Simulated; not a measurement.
The cell comes from COD entry 1528444, which wasn't checked; take it as a given geometry. The listed cell was then made from it by scaling, straining or moving an atom.

GeAs: DFT, LDA, PAW with the program's default frozen-core files, scalar-relativistic. What sets it apart from a plain run of this crystal: zz strain of +2 %.

Command: `dft run input.yaml --threads 1 --pin off --max-ram 3072MiB --backend cpu --events-out ev --progress --plain --runs-dir out` The run took 8.4 s on 1 thread of Intel(R) Xeon(R) 6975P-C (Granite Rapids), on a shared host, peak memory 0.55 GiB.

```yaml
crystal:
  lattice:
    - [-1.8575, 1.8575, 2.97432]
    - [1.8575, -1.8575, 2.97432]
    - [1.8575, 1.8575, -2.97432]
  atoms:
    - { symbol: Ge, position: [0.0, 0.0, 0.0] }
    - { symbol: As, position: [0.414, 0.414, 0.0] }
kpoints:
  mp_grid: { grid: [14, 14, 14] }
scf:
  occupations: { method: fermi_dirac, width: 0.05 }
hamiltonian:
  xc: lda
  pseudopotentials: { kind: paw }
output:
  forces: true
  stress: true
  eigenvalues: true
  efg: { contact_densities: true }
```

Output (standing set-up lines are left out):

```
Crystal: 2 atoms, lattice volume = 41.049 Å³
SCF iter   1: F=—  HF=-8989.317085 eV  |F-HF|=—  |Δ(HF+E_count)|=         —  Δρ=4.58e-3  dr2=4.23e-3  ethr=1.77e-3  ⟨swp⟩=5.9  Hψ=22083  notcnv=0
preconditioner: auto → Kerker (q_TF=auto, 2.575 Å⁻¹)  [metal: Δε(μ)=0.006 eV  Ē_g=20.547 eV  σ=0.050 eV  W_gap=0.03  n_scr=14 (ndim 8)  ℏωp=25.3 eV  f_vac=0.000  D(μ)=0.76/eV (n_scr^D=0)]
SCF iter   2: F=—  HF=-8989.315017 eV  |F-HF|=—  |Δ(HF+E_count)|=   2.07e-3  Δρ=2.70e-3  dr2=1.75e-3  ethr=1.46e-5  ⟨swp⟩=2.1  Hψ=9278  notcnv=0
SCF iter   3: F=—  HF=-8989.314500 eV  |F-HF|=—  |Δ(HF+E_count)|=   5.17e-4  Δρ=5.43e-4  dr2=1.26e-4  ethr=6.04e-6  ⟨swp⟩=1.7  Hψ=5212  notcnv=0
SCF iter   4: F=—  HF=-8989.314452 eV  |F-HF|=—  |Δ(HF+E_count)|=   4.83e-5  Δρ=1.31e-4  dr2=6.44e-6  ethr=4.36e-7  ⟨swp⟩=2.0  Hψ=8161  notcnv=0
SCF iter   5: F=—  HF=-8989.314447 eV  |F-HF|=—  |Δ(HF+E_count)|=   4.73e-6  Δρ=7.72e-5  dr2=1.65e-6  ethr=2.22e-8  ⟨swp⟩=2.0  Hψ=8165  notcnv=0
SCF iter   6: F=—  HF=-8989.314446 eV  |F-HF|=—  |Δ(HF+E_count)|=   7.29e-7  Δρ=1.62e-5  dr2=1.13e-7  ethr=5.69e-9  ⟨swp⟩=2.4  Hψ=8225  notcnv=0
SCF iter   7: F=-8989.314446 eV  HF=-8989.314446 eV  |F-HF|=1.37e-8  |Δ(HF+E_count)|=   3.73e-9  Δρ=5.63e-6  dr2=9.07e-9  ethr=3.45e-10  ⟨swp⟩=4.2  Hψ=14709  notcnv=0
SCF 1 converged in 7 iterations: F = -8989.314446 eV  dr2 = 9.07e-9
  greatest PAW one-centre occupation: 0.999 electrons in one spin orbital (limit 2), on the As atom at site 1 (counted from 0), in its partial waves of l = 2
SCF converged after 7 iterations
Free energy (F): -8989.314446 eV
Harris-Foulkes:  -8989.314446 eV  (|F-HF|=1.37e-8)
Internal energy: -8989.308562 eV  (E = F + TS)
E sigma→0 (E₀):  -8989.311504 eV
Entropy (-TS):   -0.005884 eV (-2.942 meV/atom)
Fermi energy:    9.995273 eV
--- Per-component energies (eV) ---
  E_band       = -366.325216
  E_kinetic    = 214.764222
  E_local      = -3913.090983  (includes V_loc(G=0)·N_el)
  E_nonlocal   = -245.700564
  E_hartree    = 1904.327663
  E_xc         = -154.395761
  E_vxc        = -144.927897  (∫ρ·V_xc dr)
  E_paw        = -3692.777692  (= ΣΔE_a)
  E_vpaw       = -86.019654  (= ΣTr[D̂ρ^β])
  E_aug_tail   = 0.000287  (compensation charges beyond the density's cutoff)
  E_ewald      = -3106.419292
  E_core_change = 3.983556  (= ΣΔE_core)
  E_smearing   = -0.005884  (= −TS)
  E_closure    = -0.000000  (closes the sum)
  Σ components = -8989.314446   (vs F -8989.314446, Δ=0.00e0)
--- Forces (eV/Å), atoms counted from 1 ---
  atom   1  Ge    -0.00000000     0.00000000    -0.29023678
  atom   2  As     0.00000000    -0.00000000     0.29023545
  max |Σ_I F_I| component: 1.33e-6 eV/Å
--- Stress (GPa, compression-positive) ---
       -4.247272       0.000000      -0.000000
        0.000000      -4.247272       0.000000
       -0.000000      -0.000000      -1.031344
  P = ⅓ Tr σ = -3.1753 GPa (-31.753 kbar)
--- PAW observables at the nuclei: V_zz in 10²¹ V/m², potentials from the cell's mean, atoms counted from 1 ---
  atom   1  Ge V_zz =    -4.414491   η = 0.0000   by run symmetry: allowed
            electrostatic potential = -4322.893953 V   contact ρ = 209231.770752 e/Å³
  atom   2  As V_zz =    -5.385757   η = 0.0000   by run symmetry: allowed
            electrostatic potential = -4515.977805 V   contact ρ = 234365.992476 e/Å³
--- Band table (eV; the first three rows and the last of 244) ---
  k-point 0: bands = ["-25.7497", "-25.7462", "-25.7298", "-25.7270", "-25.7270", "-14.7279", "-14.7259", "-14.7220", "-14.7086", "-14.7086", "-3.9109", "7.1806", "9.0089", "9.0089", "9.2190", "13.5610", "14.4277", "14.4277", "16.0529"]
  k-point 1: bands = ["-25.7497", "-25.7460", "-25.7297", "-25.7270", "-25.7269", "-14.7286", "-14.7251", "-14.7217", "-14.7089", "-14.7083", "-3.8132", "6.4529", "8.7724", "8.9953", "9.9325", "13.6258", "14.1653", "14.2275", "16.5030"]
  k-point 2: bands = ["-25.7499", "-25.7453", "-25.7295", "-25.7272", "-25.7267", "-14.7308", "-14.7228", "-14.7209", "-14.7095", "-14.7073", "-3.5229", "5.4027", "8.2079", "8.4496", "11.4399", "12.9031", "13.7413", "13.9991", "17.1917"]
  k-point 243: bands = ["-25.7490", "-25.7467", "-25.7302", "-25.7250", "-25.7250", "-14.7327", "-14.7283", "-14.7257", "-14.7008", "-14.7008", "-1.5117", "1.8799", "6.5777", "7.0842", "7.0842", "13.3487", "18.1866", "18.1866", "19.2329"]
```
